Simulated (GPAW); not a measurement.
The system is Sn2Ir.

```xyz
3
Lattice="0.0000 3.1690 3.1690 3.1690 0.0000 3.1690 3.1690 3.1690 0.0000" Properties=species:S:1:pos:R:3 pbc="T T T"
Ir    0.0000    0.0000    0.0000
Sn    4.7535    4.7535    4.7535
Sn    1.5845    1.5845    1.5845
```

Program: GPAW 26.7.0. Alike in all runs: cell as given; k mesh 7 × 7 × 7; cutoff (eV) 600.

**Question.** Order these runs on this cell by their pressure, lowest first.
A. level LDA; potentials or basis the program's PAW data sets (release 1.2.1) made for this functional, pw; spin off; smearing fermi-dirac 0.05 eV; band path GXWKGLUWLK,UX
B. level BLYP; potentials or basis PAW data sets generated in the run's folder for this functional, pw; spin off; smearing methfessel-paxton 0.2 eV; smearing order 1; eigensolver davidson; k mesh for the DOS 10 × 10 × 10; dos width 0.1 eV
C. level PBEsol; potentials or basis PAW data sets generated in the run's folder for this functional, pw; spin SOC, no magnetisation; smearing fermi-dirac 0.05 eV; band path GXWKGLUWLK,UX

**Answer.** A (-3.2 GPa), C (-0.4 GPa), B (11.8 GPa).

Caveats: this smearing can pin the Fermi level at a band edge (some runs); spin-orbit coupling was added after a scalar SCF, so levels and gaps hold it while energy, forces, pressure and moments don't (some runs).

Not every run made on this cell is shown here.

Run times: 3 timed runs behind this (inputs of 3 atoms) took 1.8 to 2.5 min of wall time each, on one thread of Arm Neoverse V1 or Arm Neoverse V2. Among them: PBEsol band structure, 2.2 min; LDA band structure, 2.5 min. This isn't a like-for-like benchmark. The hosts were shared with other jobs.
